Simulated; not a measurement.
Li2O with Mg replacing Li: Gradients around a point defect

Defect: Mg replacing Li, cell charge +1, 24 atoms; a supercell of Li2O (antifluorite type, Fm-3m) built from a measured structure from the Crystallography Open Database (COD), with all atoms left at the host's positions.

```cif
data_Li15MgO8
_symmetry_space_group_name_H-M 'F-43m'
_symmetry_Int_Tables_number 216
_cell_length_a 9.2200
_cell_length_b 9.2200
_cell_length_c 9.2200
_cell_angle_alpha 90.000
_cell_angle_beta 90.000
_cell_angle_gamma 90.000
loop_
_atom_site_label
_atom_site_type_symbol
_atom_site_symmetry_multiplicity
_atom_site_Wyckoff_symbol
_atom_site_fract_x
_atom_site_fract_y
_atom_site_fract_z
Mg Mg 4 a 0.5000 0.0000 0.5000
Li2 Li 24 g 0.7500 0.0000 0.7500
Li8 Li 4 b 0.0000 0.5000 0.0000
Li9 Li 4 d 0.7500 0.7500 0.7500
Li10 Li 24 f 0.0000 0.7500 0.0000
Li16 Li 4 c 0.2500 0.2500 0.2500
O17 O 16 e 0.3750 0.1250 0.3750
O20 O 16 e 0.8750 0.8750 0.6250
```

One atom of each set is listed; the run and its k-mesh use a cell of 24 atoms with edges of 6.52, 6.52, 6.52 Å.

All values are calculated (DFT, PBE, plane waves and PAW, scalar-relativistic, 420 eV cutoff, Γ-centred 4×4×4 k-points, Fermi–Dirac smearing 0.01 eV, cell charge +1), not measured.

V_zz is the principal component of the electric field gradient with the largest magnitude, η = (V_xx − V_yy)/V_zz and C_Q = eQV_zz/h.

Moments used: Q(25Mg) = 199.4 mb; Q(17O) = -25.58 mb; Q(7Li) = -40.10 mb.

Task: List the sites by distance from the defect with their parameters.

Result: The run is not spin-polarised.

```
site  atoms alike  distance (Å)  to the next image (Å)  V_zz (10²¹ V/m²)     η  C_Q (MHz)
  Mg            1          0.00                   6.52              0.00     –          0
 O17            4          2.00                   5.02              1.46  0.00     -0.902
Li10            6          2.31                   5.15             0.094  0.96     -0.091
 Li2            6          3.26                   3.26            -0.059  0.94      0.057
 O20            4          3.82                   3.82             -0.60  0.00      0.369
 Li9            1          3.99                   3.99              0.00     –          0
 Li8            1          4.61                   4.61              0.00     –          0
```

The nearest sites are listed, then the nearest (where missing) and the farthest of each element: 7 of 8 sites.

In the pure host every site is cubic and has no gradient, so all of these come from the defect and its images.

The impurity has 4 O at 2.00 Å.

The defect repeats with the cell of 24 atoms, so it feels its images. Li2, O20, Li9 and Li8 lie about as near to a second image as to the first, so V_zz and η there (zeros too) aren't those beside a lone defect. A uniform background compensates the cell's charge. The cell keeps the host's lattice, and with the defect in it the PBE pressure is 12 GPa (in a charged cell this depends on the convention for the mean potential). The neighbours have not yet relaxed around the defect (largest force 1.1 eV/Å), and relaxing can change the values around it severalfold. Where η is near 1 the sign of V_zz means little.

The run took 16 s of wall time (16 s of CPU time) and 0.45 GiB at its peak, on 1 thread of Arm Neoverse V1 (aarch64; 8 cores open to the job, memory cap 3.0 GiB, no GPU), a shared host with a load of 0.6 a core.
